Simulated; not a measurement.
## Pressure against volume: LuAu

```cif
data_structure
_symmetry_space_group_name_H-M 'Pm-3m'
_symmetry_Int_Tables_number 221
_cell_length_a 3.4955
_cell_length_b 3.4955
_cell_length_c 3.4955
_cell_angle_alpha 90.000
_cell_angle_beta 90.000
_cell_angle_gamma 90.000
_cell_volume 42.71
loop_
_atom_site_label
_atom_site_type_symbol
_atom_site_symmetry_multiplicity
_atom_site_Wyckoff_symbol
_atom_site_fract_x
_atom_site_fract_y
_atom_site_fract_z
_atom_site_occupancy
Lu1 Lu 1 b 0.50000 0.50000 0.50000 1
Au1 Au 1 a 0.00000 0.00000 0.00000 1
```

The runs use the primitive cell with vectors (3.495, 0.000, 0.000), (0.000, 3.495, 0.000), (0.000, 0.000, 3.495) Å, to which the k mesh refers.

The cell is COD entry 1510226, as deposited and not checked against the literature; nothing was relaxed.

Spin–orbit coupling is left out, though it moves levels of the heavy atoms by tenths of an eV or more.

Levels of theory: DFT, PBE, all-electron LAPW, scalar-relativistic; DFT, PBE, PAW with the program's default frozen-core files, scalar-relativistic.

For LAPW: a Γ-centred 9×9×9 k mesh, Fermi–Dirac smearing of 0.03 eV, basis error target 0.25 meV/atom, no spin polarisation. PAW takes a cutoff of 420 eV at this cell. The runs share mesh, smearing and spin set-up. Plane-wave (PAW) pressures include the program's estimate of the Pulay term.

The cell above is scaled evenly, with fractional coordinates and shape held.

(1) Estimate the equilibrium volume and bulk modulus that LAPW (all electrons) gives for this fixed shape.

Results:

(1) V0 = 22.10 Å³/atom, B0 = 95 GPa, B0′ = 4.6, from a third-order Birch–Murnaghan fit to these pressures:
| V/V(cell) | V (Å³/atom) | P, LAPW (GPa) | P, PAW (GPa) |
| --- | --- | --- | --- |
| 0.9405 | 20.084 | 11.35 | 11.35 |
| 0.9700 | 20.714 | 7.15 | 7.14 |
| 1.0000 | 21.355 | 3.53 | 3.52 |
| 1.0300 | 21.996 | 0.45 | 0.45 |
| 1.0600 | 22.636 | -2.17 | -2.17 |

Run times: 10 timed runs behind this (inputs of 2 atoms) took 4.2 to 33 s of wall time each (median 16 s), on one thread (processor not recorded). The program was a development build.
